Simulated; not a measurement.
Here is a calculation.

File run.py:

```python
import json

import ase.io
import numpy as np

import dft as az

atoms = ase.io.read("POSCAR", format="vasp")

calculation = (
    az.Crystal.from_ase(atoms)
    .calculation()
    .kpoints(5, 5, 5)
    .functional("pbe")
    .pseudopotentials(kind="paw_fr")
    .spin("noncollinear", soc=True)
    .scf(extra_bands=6)
    .occupations(method="gaussian", width=0.025)
    .band_structure(path=(((-0.5, -0.5, -0.5), (0.0, 0.0, 0.0), (0.0, 0.5, 0.0)), ((-0.5, 0.0, -0.5), (0.0, 0.0,
        0.0), (0.5, 0.0, 0.0)), ((0.0, -0.5, -0.5), (0.0, 0.0, 0.0), (0.5, 0.5, 0.0)), ((0.0, 0.0, -0.5), (0.0, 0.0,
        0.0))), intervals=14)
    .forces()
    .stress()
    .band_table(publish=True)
)
outcome = calculation.run(threads=2, events_out="events.jsonl")

report = outcome.report
for line in open("events.jsonl"):
    event = json.loads(line)
    if event["event"] == "scf_iter":
        d = event["data"]
        print(f"SCF {d['iter']:3d}  HF = {d['harris_foulkes_ev']:.6f} eV  dr2 = {d['dr2_ev']:.2e} eV")
    elif event["event"] in ("relax_step", "md_step"):
        d = event["data"]
        print(f"{event['event']} {d['step']:3d}  E = {d['lagrangian_ev']:.6f} eV")
np.set_printoptions(precision=5, suppress=True, linewidth=110)
print("converged:", report["converged"], "after", report["n_iterations"], "iterations")
print(f"free energy {report['free_energy_ev']:.6f} eV, Fermi level {report['fermi_energy_ev']:.4f} eV")
for key in ("band_edges_ev", "magnetization_mub", "site_moments_mub", "site_moments_nc_mub", "forces_ev_ang",
                "stress_gpa"):
    if report.get(key) is not None:
        print(key, np.array(report[key]), sep="\n")
```

POSCAR

```
CsI
1.0
    0.0251050000      3.9127660000      3.9521900000
    3.9005220000      0.0134410000      3.9638530000
    3.8768890000      3.9007960000      0.0370740000
Cs I
1 1
Direct
    0.0000000000      0.0000000000      0.0000000000
    0.5000000000      0.5000000000      0.5000000000
```

Potentials or basis: built-in PAW.

The run is started by

```bash
$ python run.py
```

Q: What does it give for the pressure?

A: 0.2 GPa.

Q: What does it give for the band gap on the k mesh?

A: 3.59 eV, direct.

Q: Predict the band gap along the path.

A: 3.59 eV, direct.

Levels at the corners of the path, in eV from the valence-band top:
| point | band 22 | band 23 | band 24 | band 25 | band 26 | band 27 | band 28 | band 29 | band 30 | band 31 |
| --- | --- | --- | --- | --- | --- | --- | --- | --- | --- | --- |
| X | -1.42 | -0.64 | -0.64 | -0.36 | -0.36 | 5.53 | 5.53 | 5.99 | 5.99 | 7.00 |
| Γ | -1.00 | -0.02 | -0.02 | 0.00 | 0.00 | 3.59 | 3.59 | 5.29 | 5.29 | 5.37 |
| Y | -1.42 | -0.64 | -0.64 | -0.37 | -0.37 | 5.53 | 5.53 | 6.01 | 6.01 | 7.00 |
| L | -1.07 | -0.33 | -0.33 | -0.10 | -0.10 | 4.17 | 4.17 | 5.56 | 5.56 | 6.68 |
| Γ | -1.00 | -0.02 | -0.02 | 0.00 | 0.00 | 3.59 | 3.59 | 5.29 | 5.29 | 5.37 |
| Z | -1.43 | -0.64 | -0.64 | -0.37 | -0.37 | 5.53 | 5.53 | 6.02 | 6.02 | 7.01 |
| N | -1.07 | -0.32 | -0.32 | -0.11 | -0.11 | 4.17 | 4.17 | 5.57 | 5.57 | 6.69 |
| Γ | -1.00 | -0.02 | -0.02 | 0.00 | 0.00 | 3.59 | 3.59 | 5.29 | 5.29 | 5.37 |
| M | -1.07 | -0.34 | -0.34 | -0.09 | -0.09 | 4.18 | 4.18 | 5.55 | 5.55 | 6.66 |
| R | -1.43 | -0.65 | -0.65 | -0.38 | -0.38 | 5.54 | 5.54 | 6.03 | 6.03 | 7.03 |
| Γ | -1.00 | -0.02 | -0.02 | 0.00 | 0.00 | 3.59 | 3.59 | 5.29 | 5.29 | 5.37 |

The PBE band structure with spin-orbit coupling behind this (2 atoms in its input) took 40 s of wall time on 2 threads of Arm Neoverse V2. The host was shared, so the time is rough. The program was a development build.
